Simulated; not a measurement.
A series in volume scale on CdTe

Periodic Kohn-Sham DFT of a crystal at fixed atoms, scaled to volume_scale times the given cell; pressure positive in compression, energy less spherical unpolarised free atoms, largest_vzz the field gradient of largest size among the nuclei. The results are calculated, by an electronic-structure code.

The cell before it is scaled or strained (space group P6_3mc, No. 186):
```
cell vectors (Å)
   4.6333     0.0000     0.0000
  -2.3166     4.0125     0.0000
   0.0000     0.0000     7.6024
atoms (fractions of the cell vectors)
Cd  0.33333  0.66667  0.00036
Cd  0.66667  0.33333  0.50036
Te  0.33333  0.66667  0.37464
Te  0.66667  0.33333  0.87464
```

Settings of every row: method all-electron PAW; functional PBE; relativity scalar; k mesh 8x8x4; filling fermi-dirac; smearing width 0.01 eV; nucleus gaussian.

Atom start moment: 0 on all atoms.

Limits: field gradient without spin-orbit coupling on heavy atoms; no spin-orbit coupling on heavy atoms; the cell comes from a prototype or a list of computed structures and needn't be the stable phase.

```
row  volume scale  V (Å³/atom)  largest V_zz (1e21 V/m^2)  pressure (GPa)
  1          0.94       33.214                      0.895           3.802
  2          0.96       33.921                      0.866           2.754
  3          0.98       34.628                      0.837           1.818
  4          0.99       34.981                      0.823           1.388
  5          1.01       35.688                      0.797           0.597
  6          1.02       36.041                          ?               ?
  7          1.04       36.748                      0.758          -0.435
  8          1.06       37.454                      0.734          -1.033
```

Question: what largest V_zz and pressure should row 6 give?

Worked fit of largest V_zz. Take t = volume scale − 1. The shown rows have t = -0.06, -0.04, -0.02, -0.01, 0.01, 0.04, 0.06. Least squares give largest V_zz = 0.8098 − 1.343 × t + 1.31 × t² 1e21 V/m^2; a straight line predicts inner rows, each left out in turn, worse (root mean square 0.0017 against 0.00049 1e21 V/m^2). All shown rows lie on it to the printed digit. The withheld row has t = 0.02, so the fit gives 0.8098 − 1.343 × (0.02) + 1.31 × (0.02)² = 0.783 1e21 V/m^2.

The calculation gave 0.784 1e21 V/m^2. The fit lies 0.001 1e21 V/m^2 (0.62 % of the column's range) below it, one unit of the last digit.

Worked fit of pressure. Take u = (V_r/V)^(2/3) − 1 with V_r = 34.981 Å³ an atom, which is twice the finite (Eulerian) strain; such expansions in the strain, on which the Birch-Murnaghan equation of state is built, carry the rest volume and the bulk modulus. The shown rows have u = 0.03516, 0.02073, 0.00678, 0, -0.01325, -0.03232, -0.04452. Least squares give pressure = 1.3883 + 62.068 × u + 180.72 × u² + 183 × u³ GPa; a parabola predicts inner rows, each left out in turn, worse (root mean square 0.0031 against 0.00051 GPa). The rows lie off it by 0.000, 0.000, 0.001, 0.000, 0.000, 0.000, 0.000. The pressure vanishes at u = -0.0240, or V = 36.28 Å³ an atom, and there the bulk modulus at fixed shape and fractions is B = −V dP/dV = (2/3)(1 + u) dP/du = 34.9 GPa. Letting shape and atoms relax would as a rule lower it, by much in layered, chain or molecular crystals. The withheld row has u = -0.0197, so the fit gives 1.3883 + 62.068 × (-0.0197) + 180.72 × (-0.0197)² + 183 × (-0.0197)³ = 0.234 GPa.

The calculation gave 0.233 GPa. The fit lies 0.001 GPa (0.021 % of the column's range) above it, one unit of the last digit.

Run times: 8 timed runs behind this (inputs of 4 atoms) took 13 to 25 s of wall time each (median 19 s), on one thread of Arm Neoverse V1 or Intel Xeon 6975P-C (Granite Rapids). Launch command: `dft run input.yaml --threads 1 --pin off --max-ram 4096MiB --backend cpu --events-out ev --progress --plain --runs-dir out`. The hosts were shared with other jobs. The program was a development build.
